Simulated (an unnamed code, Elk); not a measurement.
**Band structure of HfO2**

```
CELL_PARAMETERS angstrom
0.00000 2.55750 2.55750
2.55750 0.00000 2.55750
2.55750 2.55750 0.00000
ATOMIC_POSITIONS crystal
Hf 0.00000 0.00000 0.00000
O 0.25000 0.25000 0.25000
O 0.75000 0.75000 0.75000
```

Atoms are numbered in the order listed.

The cell is COD entry 9009016, as deposited and not checked against the literature; nothing was relaxed.

Spin–orbit coupling is left out, though it moves levels of the heavy atoms by tenths of an eV or more.

Theory: DFT, PBE, all-electron APW+lo, Dirac cores, scalar-relativistic bands (Elk 11.2.3 with local patches).

The runs use a Γ-centred 9×9×9 k mesh, Fermi–Dirac smearing of 0.0136 eV, R·Kmax = 8 on the mean sphere radius, lmax = 10, no spin polarisation; the unnamed code's LAPW agrees with Elk's plain run of this crystal within 0.15 eV in the gap (where the two part, Elk's levels and gaps are left out).

Points in fractions of the reciprocal vectors of this cell: Γ (0, 0, 0), X (0.5, 0, 0.5), U (0.625, 0.25, 0.625), K (0.375, 0.375, 0.75), L (0.5, 0.5, 0.5), W (0.5, 0.25, 0.75). The path joins them by straight lines in the order Γ–X–U–K–Γ–L–W–X; legs that retrace an earlier one aren't tabulated. Energies are in eV from the top of the valence band.

List the levels at Γ between -5 and 5 eV.

-0.60 (×3), 3.83 (×2).

List the levels at U between -5 and 5 eV.

-3.95, -3.29, -2.21, -1.33, -0.33, 4.25.

List the levels at X between -5 and 5 eV.

-3.41 (×2), -1.53 (×2), 0.00, 3.73.

What is the band gap?

3.73 eV, direct at X (0.5, 0, 0.5).

What is the character of the state at the top of the valence band on the path?

O p 77 %, Hf f 3 % inside the spheres, with 20 % between them (or in higher l).

What is the character of the state at the bottom of the conduction band on the path?

Hf d 41 %, O p 12 %, Hf s 6 % inside the spheres, with 40 % between them (or in higher l).

Kohn–Sham gaps of semilocal functionals usually fall short of measured ones.

Wall time of the runs with 3 atoms in the input: unnamed code, 18 s on one thread (processor not recorded). The unnamed code was a development build.
